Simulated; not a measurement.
Relaxing Ti2Sb

Computed with DFT PBE, scalar-relativistic, plane waves, PAW. Cutoff 420 eV, Γ-centred k mesh, Gaussian smearing, no spin polarisation in the final step.

This is the end of a relaxation of cell and atoms.

```
Ti Sb
1.0
    -1.96280    1.96280    7.40459
     1.96280   -1.96280    7.40459
     1.96280    1.96280   -7.40459
Ti Sb
4 2
Direct
  0.17181 0.17181 0.00000
  0.82819 0.82819 0.00000
  0.50000 0.00000 0.50000
  0.00000 0.50000 0.50000
  0.36029 0.36029 0.00000
  0.63971 0.63971 0.00000
```

The zero of energy is the elements' standard structures at the same level; no fitted shifts are applied.

What space group does it have?

I4/mmm (No. 139). Conventional cell: a = 3.926 Å, c = 14.809 Å. Ti on Wyckoff site e (2 atoms of the primitive cell) is coordinated by 5 Sb at 2.79–2.82 Å; Ti on Wyckoff site c (2 atoms of the primitive cell) has 4 Ti at 2.78 Å, 4 Sb at 2.85 Å and 4 Ti at 3.21 Å; Sb is coordinated by 9 Ti at 2.79–2.85 Å.

What is its formation energy per atom?

-0.47 eV/atom.

Is it a metal?

Yes, bands cross the Fermi level on the 14×14×14 mesh.

The final run used a 14×14×14 mesh on its 6-atom cell and 0.10 eV smearing. For metals, differences of a few meV/atom aren't resolved. Spin–orbit coupling is left out.

Cost: 2 runs of about 9.4 core-minutes in all, on Intel Xeon Platinum 8259CL (Skylake/Cascade Lake) (shared hosts).